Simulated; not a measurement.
**¹³⁵Ba nuclear quadrupole resonance in Ba₃MgTa₂O₉**

Cell: a structure deposited in the COD, ions relaxed with PBE at fixed cell.

```cif
data_Ba3MgTa2O9
_symmetry_space_group_name_H-M 'P-3m1'
_symmetry_Int_Tables_number 164
_cell_length_a 5.7738
_cell_length_b 5.7738
_cell_length_c 7.0938
_cell_angle_alpha 90.000
_cell_angle_beta 90.000
_cell_angle_gamma 120.000
loop_
_atom_site_label
_atom_site_type_symbol
_atom_site_symmetry_multiplicity
_atom_site_Wyckoff_symbol
_atom_site_fract_x
_atom_site_fract_y
_atom_site_fract_z
Ba1 Ba 2 d 0.3333 0.6667 0.6636
Ba3 Ba 1 a 0.0000 0.0000 0.0000
Mg Mg 1 b 0.0000 0.0000 0.5000
Ta Ta 2 d 0.3333 0.6667 0.1774
O7 O 3 e 0.5000 0.0000 0.0000
O10 O 6 i 0.1711 0.3422 0.3257
```

One atom of each set is listed.

All values are calculated (DFT, PBE, plane waves and PAW, scalar-relativistic, 420 eV cutoff, Γ-centred 5×5×4 k-points, Fermi–Dirac smearing 0.02 eV), not measured.

¹³⁵Ba: I = 3/2, Q = 153.0 mb (year-2017 value). Static lattice, zero field.

Sites with a gradient: Ba1 (2 atoms; 12 O at 2.89–2.91 Å); Ba3 (1 atom; 12 O at 2.87–2.89 Å).

(1) The simulated spectrum has lines at 1.44, 1.99 MHz. Sort them into the sets that belong together, and say which site each set most likely comes from.

## Answers

(1) For I = 3/2 there is one line, ν = (|C_Q|/2)(1 + η²/3)^½. Ba1: 1.44 MHz (|C_Q| = 2.89 MHz, η = 0.00). Ba3: 1.99 MHz (|C_Q| = 3.97 MHz, η = 0.00).

The sites follow from the calculation. An axis of threefold or higher order runs through Ba1 and Ba3, so V_zz lies along it and η is zero. Like point charges on the first shell alone (each adding as 1/d³) would give the same order.

Without spin–orbit coupling (the program notes it for Ba) the gradients can shift by some per cent, and by up to a factor of two, as the program warns.

Timing: the run behind this (15 atoms in its input) took 74 s of wall time on one thread of Arm Neoverse V2. The command was `dft run input.yaml --threads 1 --pin off --max-ram 2560MiB --backend cpu --events-out ev --progress --plain --runs-dir out`. The host was shared, so the time is rough. The program was a development build.
